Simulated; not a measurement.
Deforming CsO₂

```
CELL_PARAMETERS angstrom
-2.23850 2.23850 3.67500
2.23850 -2.23850 3.67500
2.23850 2.23850 -3.67500
ATOMIC_POSITIONS crystal
Cs 0.00000 0.00000 0.00000
O 0.41890 0.41890 0.00000
O 0.58110 0.58110 0.00000
```

Atoms are numbered in the order listed.

The cell comes from COD entry 1537129, which wasn't checked; take it as a given geometry.

No spin–orbit coupling, which matters for the heavy atoms here.

Theory: DFT, PBEsol, all-electron PAW with datasets made for the crystal, scalar-relativistic.

Settings: a Γ-centred 8×8×8 k mesh, Fermi–Dirac smearing of 0.03 eV, cutoff 980 eV (chosen by the program for this cell), no spin polarisation.

The unchanged cell is at 5.51 GPa.

In a metal, stresses and small energies carry noise from the k mesh.

x, y and z are the Cartesian axes of the cell as listed; fractional coordinates follow a strain, and an engineering shear is twice the off-diagonal strain component.

(1) With this change (equal xy, yz and zx engineering shear strains of -2 %), what becomes of the energy and stress and forces?

(2) With this change (equal xy, yz and zx engineering shear strains of -1 %), what becomes of the energy and stress and forces?

(3) With this change (equal xy, yz and zx engineering shear strains of +1 %), what becomes of the energy and stress and forces?

With equal xy, yz and zx engineering shear strains of +2 %: energy change under 1 meV/atom; stress change (xx, yy, zz, yz, xz, xy) 0.02, 0.02, -0.02, 0.17, 0.17, -0.17 GPa, compression positive; change of the force on O2 (-0.082, -0.082, 0.012) eV/Å.

## Answers

(1) Energy change under 1 meV/atom; stress change (xx, yy, zz, yz, xz, xy) 0.02, 0.02, -0.02, -0.16, -0.16, 0.18 GPa, compression positive; change of the force on O2 (0.079, 0.079, 0.012) eV/Å.

(2) Energy change under 1 meV/atom; stress change (xx, yy, zz, yz, xz, xy) 0.00, 0.00, -0.01, -0.08, -0.08, 0.09 GPa, compression positive; change of the force on O2 (0.040, 0.040, 0.003) eV/Å.

(3) Energy change under 1 meV/atom; stress change (xx, yy, zz, yz, xz, xy) 0.00, 0.00, -0.01, 0.08, 0.08, -0.09 GPa, compression positive; change of the force on O3 (0.041, 0.041, -0.003) eV/Å.

Timing: 5 timed runs behind this (inputs of 3 atoms) took 82 s to 3 min of wall time each (median 2.5 min), on one thread of Arm Neoverse V1 or Arm Neoverse V2. Launch command: `dft run input.yaml --threads 1 --pin off --max-ram 4096MiB --backend cpu --events-out ev --progress --plain --runs-dir out`. The hosts were shared, and the program was a development build.
